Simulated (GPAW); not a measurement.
# TiRh (P4/mmm) in GPAW: single point with PBE

Aim: the single point of TiRh with PBE.

Everything below comes from runs of GPAW 26.7.0. Logs are shortened: lines on timing, memory, paths and dates and some standing lists are left out, and cuts for length are marked. The log counts tension as positive stress, the text compression.

## 1. The structure

It takes space group P4/mmm (No. 123, tetragonal). Conventional cell: a = 2.988 Å, b = 2.988 Å, c = 3.350 Å, α = 90.00°, β = 90.00°, γ = 90.00°. Rh (site symmetry 4/mmm) is surrounded by 8 Ti at 2.70 Å and 4 Rh at 2.99 Å. Ti (site symmetry 4/mmm) has 8 Rh at 2.70 Å and 4 Ti at 2.99 Å as nearest neighbours.

## 2. Single point, PBE

Contents of run.py:

```python
from ase import Atoms
from ase.dft.bandgap import bandgap
from ase.io import write
from ase.units import GPa
from gpaw import GPAW, PW

atoms = Atoms(['Rh', 'Ti'],
              cell=[[2.988, 0.0, 0.0],
                    [0.0, 2.988, 0.0],
                    [0.0, 0.0, 3.35]],
              scaled_positions=[[0.0, 0.0, 0.0],
                                [0.5, 0.5, 0.5]],
              pbc=True)

calc = GPAW(mode=PW(600),
            xc='PBE',
            kpts={'size': (9, 9, 8), 'gamma': True},
            occupations={'name': 'methfessel-paxton', 'order': 0, 'width': 0.05},
            nbands=26,
            convergence={'density': 1e-05, 'energy': 1e-05},
            maxiter=150,
            txt='gpaw.txt')
atoms.calc = calc
energy = atoms.get_potential_energy()
forces = atoms.get_forces()
stress = atoms.get_stress()
calc.write('gs.gpw')
write('result.traj', atoms)
print(f'Energy: {energy:.6f} eV')
print('Forces (eV/A):')
print(forces.round(4))
print('Stress (GPa):', (stress / GPa).round(3))
print('Fermi level:', round(calc.get_fermi_level(), 4), 'eV')
print(f'Gap: {bandgap(calc)[0]:.4f} eV, direct: {bandgap(calc, direct=True)[0]:.4f} eV')
```

Potentials or basis: GPAW PAW data sets (gpaw-data 1.2.1), pw.

The run is started by

```bash
$ OMP_NUM_THREADS=1 python run.py
```

gpaw.txt:

```text
__  _  _
 | _ |_)|_||  |
 |__||  | ||/\| - 26.7.0

Input parameters:
  mode=PW(ecut=600.0),
  convergence={'density': 1e-05, 'energy': 1e-05},
  kpts=MonkhorstPack(size=(9, 9, 8), gamma=True),
  maxiter=150,
  nbands=26,
  occupations=Occupations(name='methfessel-paxton', order=0, width=0.05),
  xc=XC(name='PBE')

Diagonalizing LCAO Hamiltonian
Converting LCAO to pw mode
   .------.
  /|      |
 * |      |
 | |  Ti  |
 | .------.
 |/      /
 Rh-----*

Atoms  # Å, Bohr magnetons
|   | symbol |        x |        y |        z |    initial magnetic moments |
|---|--------|----------|----------|----------|-----------------------------|
| 0 |     Rh | 0.000000 | 0.000000 | 0.000000 | ( 0.0000,  0.0000,  0.0000) |
| 1 |     Ti | 1.494000 | 1.494000 | 1.675000 | ( 0.0000,  0.0000,  0.0000) |

Unit cell  # Å
| periodic |        x |        y |        z |  lengths |    angles |
|----------|----------|----------|----------|----------|-----------|
|      yes | 2.988000 | 0.000000 | 0.000000 | 2.988000 | 90.000000 |
|      yes | 0.000000 | 2.988000 | 0.000000 | 2.988000 | 90.000000 |
|      yes | 0.000000 | 0.000000 | 3.350000 | 3.350000 | 90.000000 |

Number of symmetries: 16
Symmetry operations  # r_c * U_cc + t_c -> r_c
|    | kind |            matrix            |
|----|------|------------------------------|
|  0 |  E   |  1, 0, 0,  0, 1, 0,  0, 0, 1 |
|  1 |  σ   |  1, 0, 0,  0, 1, 0,  0, 0,-1 |
|  2 |  σ   |  1, 0, 0,  0,-1, 0,  0, 0, 1 |
|  3 |  C2  |  1, 0, 0,  0,-1, 0,  0, 0,-1 |
|  4 |  σ   |  0, 1, 0,  1, 0, 0,  0, 0, 1 |
|  5 |  C2  |  0, 1, 0,  1, 0, 0,  0, 0,-1 |
|  6 |  C4  |  0, 1, 0, -1, 0, 0,  0, 0, 1 |
|  7 |  S4  |  0, 1, 0, -1, 0, 0,  0, 0,-1 |
|  8 |  C4  |  0,-1, 0,  1, 0, 0,  0, 0, 1 |
|  9 |  S4  |  0,-1, 0,  1, 0, 0,  0, 0,-1 |
| 10 |  σ   |  0,-1, 0, -1, 0, 0,  0, 0, 1 |
| 11 |  C2  |  0,-1, 0, -1, 0, 0,  0, 0,-1 |
| 12 |  σ   | -1, 0, 0,  0, 1, 0,  0, 0, 1 |
| 13 |  C2  | -1, 0, 0,  0, 1, 0,  0, 0,-1 |
| 14 |  C2  | -1, 0, 0,  0,-1, 0,  0, 0, 1 |
| 15 |  i   | -1, 0, 0,  0,-1, 0,  0, 0,-1 |

BZ-sampling:
  Number of BZ points: 648
  Number of IBZ points: 75

  Monkhorst-Pack size: [9, 9, 8]
  Monkhorst-Pack shift: [0.0, 0.0, 0.0625]

K-points  # in reciprocal-cell coordinates
|     |                                coordinates |     weight |
|-----|--------------------------------------------|------------|
|   0 | (  0.00000000,   0.00000000,   0.00000000) | 0.00154321 |
|   1 | (  0.00000000,   0.00000000,   0.12500000) | 0.00308642 |
|   2 | (  0.00000000,   0.00000000,   0.25000000) | 0.00308642 |
|   3 | (  0.00000000,   0.00000000,   0.37500000) | 0.00308642 |
|   4 | (  0.00000000,   0.00000000,   0.50000000) | 0.00154321 |
|   5 | (  0.11111111,   0.00000000,   0.00000000) | 0.00617284 |
|   6 | (  0.11111111,   0.00000000,   0.12500000) | 0.01234568 |
|   7 | (  0.11111111,   0.00000000,   0.25000000) | 0.01234568 |
|   8 | (  0.11111111,   0.00000000,   0.37500000) | 0.01234568 |
|   9 | (  0.11111111,   0.00000000,   0.50000000) | 0.00617284 |
| ... |                                            |            |
|  74 | (  0.44444444,   0.44444444,   0.50000000) | 0.00617284 |

Plane wave coefficients: 1020
Cutoff: 600.0 eV

Spin-components: 1 (collinear spins)
Bands:           26
Projectors:      12
Spin-degeneracy: 2
Datatype:        complex128

Parallelization:
  kpt:    1
  domain: 1
  band:   1

Density:
  Valence electrons: 27.0
  Components: 1
  Grid points: [18 18 20]
  Charge: 0.0  # |e|

Potential:
  Grid points: [18 18 20]

species:
  Rh:
    name:    Rhodium
    Z:       45.0
    valence: 15
    core:    30
    charge:  0.0  # [|e|]
    compensation charges:
      type: gauss
      rc: 0.38  # [Å]
      lmax: 2
    cutoffs:
      filter: 2.48  # [Å]
      core: 2.35  # [Å]
    projectors
    | kind |    occ | energy [eV] | rcut [Å] |
    |------|--------|-------------|----------|
    |   5s |  1.000 |      -4.297 |    1.270 |
    |   4p |  6.000 |     -50.429 |    1.381 |
    |   5p |  0.000 |      -0.852 |    1.381 |
    |   4d |  8.000 |      -5.942 |    1.244 |
    |    s |        |      22.915 |    1.270 |
    |    d |        |      21.270 |    1.244 |

    Using partial waves for Rh as LCAO basis

  Ti:
    name:    Titanium
    Z:       22.0
    valence: 12
    core:    10
    charge:  0.0  # [|e|]
    compensation charges:
      type: gauss
      rc: 0.38  # [Å]
      lmax: 2
    cutoffs:
      filter: 2.23  # [Å]
      core: 1.02  # [Å]
    projectors
    | kind |    occ | energy [eV] | rcut [Å] |
    |------|--------|-------------|----------|
    |   3s |  2.000 |     -62.623 |    1.270 |
    |   4s |  2.000 |      -4.466 |    1.270 |
    |   3p |  6.000 |     -38.862 |    1.058 |
    |   4p |  0.000 |      -1.466 |    1.058 |
    |   3d |  2.000 |      -4.258 |    1.058 |
    |    d |        |      22.953 |    1.058 |

    Using partial waves for Ti as LCAO basis

Reference energy: -153358.661282  # eV

eigensolver:
  PPCG
  Converge bands: occupied
  niter=2

density mixing:
  MSR1-Mixer
  Pratt-step length: 0.05
  Maximum mixing coefficient: 0.75
  Old densities: 10
  SVD Regularization: 0.005
  Good broyden scale: 1.0
  Trust region scale: 1.0
  Backstep threshold: 4.0
  History deletion threshold: 6.0
  Fourier metric: weight=20.0, sigma=0.015

occupation numbers:
  Methfessel-Paxton:
    width: 0.0500  # eV
    order: 0

poisson solver:
  ecut: 4800.0  # eV

xc functional:
  name: PBE with 2 nearest neighbor stencil

convergence criteria:
- Maximum integral of absolute [dens]ity change: 1e-05 electrons / valence electron
- Maximum [total energy] change in last 3 cyles: 1e-05 eV / valence electron
- Maximum integral of absolute [eigenst]ate change: 4e-08 eV^2 / valence electron
maximum number of iterations: 150

SCF iterations
|iter     | |      energy | eigst |  dens |
|---------|-|-------------|-------|-------|
|iter:   1| |  -16.718067 | +0.14 |       |
|iter:   2| |  -16.261308 | -2.35 | -1.07 |
|iter:   3| |  -15.624598 | -2.02 | -1.15 |
|iter:   4| |  -15.453151 | -2.19 | -1.45 |
|iter:   5| |  -15.451917 | -3.63 | -2.09 |
|iter:   6| |  -15.452994 | -3.18 | -2.27 |
|iter:   7| |  -15.453101 | -5.54 | -3.36 |
|iter:   8| |  -15.453116c| -5.75 | -3.51 |
|iter:   9| |  -15.453116c| -7.23 | -4.20 |
|iter:  10| |  -15.453115c| -7.99c| -4.56 |
|iter:  11| |  -15.453115c| -8.44c| -5.67c|

Converged in 11 steps
Energy contributions relative to reference atoms: (reference = -153358.661282)

Energy contributions:
  Kinetic:           1.941489
  Coulomb:          -5.383170
  Zero:              0.040933
  External:          0.000000
  Xc:              -12.050904
  Entropy:          -0.002928
  Spinorbit:         0.000000
  ----------------------------
  Free energy:     -15.454579
  Extrapolated:    -15.453115

dipole moment: (-9.022894, -9.022894, -10.116029)  # |e|*Ang

Fermi level: 10.787
Eigenvalues  # (at kpt = [0.000, 0.000, 0.000])
| band index |      eig [eV] | occ [0-2] |
|------------|---------------|-----------|
|          0 |       -46.667 |     2.000 |
|        ... |               |           |
|          5 |       -22.772 |     2.000 |
|          6 |       -22.772 |     2.000 |
|          7 |         3.393 |     2.000 |
|          8 |         5.637 |     2.000 |
|          9 |         5.750 |     2.000 |
|         10 |         8.384 |     2.000 |
[... 8 lines left out ...]
|         19 |        20.753 |     0.000 |
|         20 |        20.753 |     0.000 |
|        ... |               |           |
|         25 |        29.572 |     0.000 |

No gap
No difference between direct/indirect transitions

Forces  # eV/Ang
|        x |        y |       z |
|----------|----------|---------|
| -0.00000 | -0.00000 | 0.00000 |  # Rh   0
|  0.00000 |  0.00000 | 0.00000 |  # Ti   1

Stress tensor  # eV/Ang^3
|        x |        y |         z |
|----------|----------|-----------|
| 0.000698 | 0.000000 |  0.000000 |
| 0.000000 | 0.000698 |  0.000000 |
| 0.000000 | 0.000000 | -0.022884 |

# Writing to gs.gpw (mode='')
```

stdout:

```text
Energy: -15.453115 eV
Forces (eV/A):
[[-0. -0.  0.]
 [ 0.  0.  0.]]
Stress (GPa): [ 0.112  0.112 -3.666  0.     0.     0.   ]
Fermi level: 10.7868 eV
Gap: 0.0000 eV, direct: 0.0000 eV
```

Run time: 42 s. Hardware: 1 thread of Arm Neoverse V1, shared host; peak memory 0.17 GiB.

What came out:

```
Free energy            : -15.4546 eV
Pressure               : 1.1 GPa
Band gap on the k mesh : none (metal or under the smearing width)
```
